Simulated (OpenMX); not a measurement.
**TiSe2 under changes of volume**

One of the cells (21.671 Å³/atom); the others are scaled copies at fixed shape and fractional positions:

```
CELL_PARAMETERS angstrom
3.53600 0.00000 0.00000
-1.76800 3.06227 0.00000
0.00000 0.00000 6.00400
ATOMIC_POSITIONS crystal
Se 0.66667 0.33333 0.74480
Se 0.33333 0.66667 0.25520
Ti 0.00000 0.00000 0.00000
```

* Program: OpenMX 3.8.5
* Functional: PBE
* Potentials or basis: OpenMX 2013 PBE set, Se7.0-s3p2d1, Ti7.0-s2p2d1, fixed grid of 36 × 36 × 72 points
* k mesh: 9 × 9 × 5
* Occupations: fermi-dirac, width 0.05 eV
* Spin: no spin polarisation

| volume (Å³/atom) | energy over the lowest point (meV/atom) | largest force (eV/Å) |
| --- | --- | --- |
| 20.371 | 27.79 | 0.933 |
| 20.804 | 13.10 | 0.682 |
| 21.237 | ? | ? |
| 21.671 | 0.00 | 0.233 |
| 22.104 | 0.62 | 0.035 |
| 22.538 | 5.39 | 0.150 |
| 22.971 | 13.92 | 0.324 |

Problem. What does the run at 21.237 Å³/atom give?

Solution. Energy over the lowest point 4.00 meV/atom; largest force 0.450 eV/Å.

Worked out: A Birch-Murnaghan fit of order 3 (a polynomial in V^(-2/3)) to the other rows has its minimum at 21.83 Å³/atom with B0 = V·E''(V) = 83 GPa and B' = 4.0 at fixed shape and positions, which overstates the stiffness. It gives 4.01 meV/atom at 21.237 Å³/atom, against the run's 4.00.

Energies are extrapolated to zero smearing.

Caveats: the transition metal has a single d function, too few for pressures, volumes and moments; this functional lacks dispersion, which binds the layers, so the pressure and a relaxed spacing across them are unreliable; the basis of atomic orbitals isn't converged, which shifts pressures, moduli and gaps.

Timing: 7 timed runs behind this (PBE single point; inputs of 3 atoms) took 61 to 69 s of wall time each (median 66 s), on one thread of Arm Neoverse V1. Launch command: `openmx TiSe2.dat -nt 1 > TiSe2.std`. The hosts were shared, so the times are rough.
